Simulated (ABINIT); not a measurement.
Crystal: LuSb.

```
Lu Sb
1.0
     0.00000    3.03933    3.03933
     3.03933    0.00000    3.03933
     3.03933    3.03933    0.00000
Lu Sb
1 1
Cartesian
  0.0000 0.0000 0.0000
  3.0393 3.0393 3.0393
```

The cell is a database's computed one.

Base run:

| Quantity | Value |
| --- | --- |
| Program | ABINIT 10.8.3 (patched build) |
| Functional | rPW86PBE |
| Potentials or basis | JTH PAW PBE v2.0 |
| Cutoff | 626 eV |
| k mesh | 8 × 8 × 8 |
| Occupations | fermi-dirac, width 0.05 eV |
| Spin | no spin polarisation |

Its results: band gap on the k mesh none (metal or under the smearing width); pressure 3.3 GPa.

After a change of settings the same cell gave: band gap on the k mesh none (metal or under the smearing width); pressure 2.1 GPa. Which change was it?
A. functional from rPW86PBE to PBEsol; k mesh from 8 × 8 × 8 to 6 × 6 × 6
B. functional from rPW86PBE to RPBE
C. functional from rPW86PBE to PBEsol; k mesh from 8 × 8 × 8 to 10 × 10 × 10
D. functional from rPW86PBE to PW91

B.

Caveats: the PAW data sets were made with another functional, which shifts forces and pressure a little; spin-orbit coupling is left out, which moves the levels of the heavy elements.

The runs don't all hold the same shells in valence.

Time and hardware: 11 timed runs behind this (inputs of 2 atoms) needed 59 s to 6.4 min of wall time each (median 4.9 min), on one thread of Arm Neoverse V1. Among them: PBE single point, 59 s; PBE band structure (2 runs), 3.7 to 5 min each; RPBE band structure, 5 min; rPW86PBE band structure, 6.3 min. This isn't a like-for-like benchmark. The hosts were shared with other jobs.
